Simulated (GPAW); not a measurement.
Set up this calculation in GPAW 26.7.0, as an ASE script.

```
Task                : single point
Functional          : PBEsol
Potentials or basis : PAW data sets generated in the run's folder for this functional
Cutoff              : 800 eV
Basis               : pw
k mesh              : 7 × 7 × 7
Occupations         : fermi-dirac, width 0.05 eV
Spin                : no spin polarisation
Maxiter             : 150
```

The system is Mg2Ge.

```
CELL_PARAMETERS angstrom
0.00000 3.18900 3.18900
3.18900 0.00000 3.18900
3.18900 3.18900 0.00000
ATOMIC_POSITIONS crystal
Ge 0.00000 0.00000 0.00000
Mg 0.75000 0.75000 0.75000
Mg 0.25000 0.25000 0.25000
```

The input as run:

run.py

```python
from ase import Atoms
from ase.dft.bandgap import bandgap
from ase.io import write
from ase.units import Bohr, GPa
from gpaw import GPAW, PW, setup_paths
from gpaw.elf import elf_from_dft_calculation

setup_paths.insert(0, '.')

atoms = Atoms(['Ge', 'Mg', 'Mg'],
              cell=[[0.0, 3.189, 3.189],
                    [3.189, 0.0, 3.189],
                    [3.189, 3.189, 0.0]],
              scaled_positions=[[0.0, 0.0, 0.0],
                                [0.75, 0.75, 0.75],
                                [0.25, 0.25, 0.25]],
              pbc=True)

calc = GPAW(mode=PW(800),
            xc='PBEsol',
            kpts={'size': (7, 7, 7), 'gamma': True},
            occupations={'name': 'fermi-dirac', 'width': 0.05},
            nbands=22,
            convergence={'density': 1e-05, 'energy': 1e-05},
            maxiter=150,
            txt='gpaw.txt')
atoms.calc = calc
energy = atoms.get_potential_energy()
forces = atoms.get_forces()
stress = atoms.get_stress()
calc.write('gs.gpw')
write('result.traj', atoms)
print(f'Energy: {energy:.6f} eV')
print('Forces (eV/A):')
print(forces.round(4))
print('Stress (GPa):', (stress / GPa).round(3))
print('Fermi level:', round(calc.get_fermi_level(), 4), 'eV')
print(f'Gap: {bandgap(calc)[0]:.4f} eV, direct: {bandgap(calc, direct=True)[0]:.4f} eV')

# fields on the real-space grid
write('density.cube', atoms, data=calc.get_pseudo_density() * Bohr**3)
write('potential.cube', atoms, data=calc.get_electrostatic_potential())
write('elf.cube', atoms, data=elf_from_dft_calculation(calc).data)
```

Potentials or basis: PAW data sets generated in the run's folder for this functional, pw.

The run is started by

```sh
$ gpaw-setup -f PBEsol Ge Mg
$ OMP_NUM_THREADS=1 python run.py
```

It gave:

```
Pressure               : -0.2 GPa
Band gap on the k mesh : 0.21 eV, indirect (least direct gap 1.02 eV)
```

Caveat: an odd mesh through Γ misses points on the zone boundary, where band edges often lie.

Wall time 34 s on 1 thread of Arm Neoverse V1, with other jobs on the host, peak memory 0.2 GiB.
